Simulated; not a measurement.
## K2AlH2OF5 — ²⁷Al NMR of the central transition

Cell: a Materials Project structure (computed, not necessarily an observed phase).

Space group Cmcm (No. 63); a = 9.4244, b = 8.1060, c = 7.6090 Å.

| site | Wyckoff | site symmetry | x | y | z |
| --- | --- | --- | --- | --- | --- |
| K | 8g | ..m | 0.2895 | 0.7867 | 0.2500 |
| Al | 4a | 2/m.. | 0.0000 | 0.0000 | 0.5000 |
| H | 8f | m.. | 0.5000 | 0.1080 | 0.1481 |
| O | 4c | m2m | 0.5000 | 0.0329 | 0.2500 |
| F13 | 4c | m2m | 0.5000 | 0.4944 | 0.7500 |
| F15 | 8e | 2.. | 0.8090 | 0.0000 | 0.0000 |
| F19 | 8f | m.. | 0.5000 | 0.2759 | 0.0023 |

One atom of each set is listed; the run and its k-mesh use a cell of 22 atoms with edges of 6.22, 6.22, 7.61 Å.

Level of theory: DFT, LDA, plane waves and PAW, scalar-relativistic, 420 eV cutoff, Γ-centred 4×4×3 k-points, Fermi–Dirac smearing 0.02 eV.

²⁷Al has I = 5/2 and Q = 146.6 mb (Pyykkö 2018); at 28.2 T its Larmor frequency is ν₀ = 313.1 MHz. Only the quadrupole interaction is simulated: positions count from each site's isotropic chemical shift, and J coupling is left out, as are shift anisotropy and dipolar coupling, which fast spinning averages.

(1) Give C_Q, η, the quadrupolar product P_Q = |C_Q|(1 + η²/3)^½, the second-order isotropic shift and the breadth of the pattern (fast magic-angle spinning) for each Al site.

Answers

(1) 

```
site         first shell  C_Q (MHz)     η  P_Q (MHz)  δ_QIS (ppm)  breadth (kHz)
  Al  6 F at 1.80–1.90 Å       9.79  0.29       9.93        -6.03           4.33
```

δ_QIS = −(ν_Q²/30ν₀²)[I(I+1) − 3/4](1 + η²/3) × 10⁶ ppm with ν_Q = 3|C_Q|/[2I(2I−1)]; it falls as 1/B₀² in ppm, and the breadth as 1/B₀ in kHz.

At this cell the LDA pressure is -5 GPa, so with LDA the cell would shrink if it were relaxed. The largest force is 0.4 eV/Å, so the atoms aren't at the calculated equilibrium and relaxing them would move these values.

Timing: the run behind this (22 atoms in its input) needed 29 s of wall time on one thread of Intel Xeon Platinum 8375C (Ice Lake). Command: `dft run input.yaml --threads 1 --pin off --max-ram 2560MiB --backend cpu --events-out ev --progress --plain --runs-dir out`. The host was shared, so the time is rough. The program was a development build.
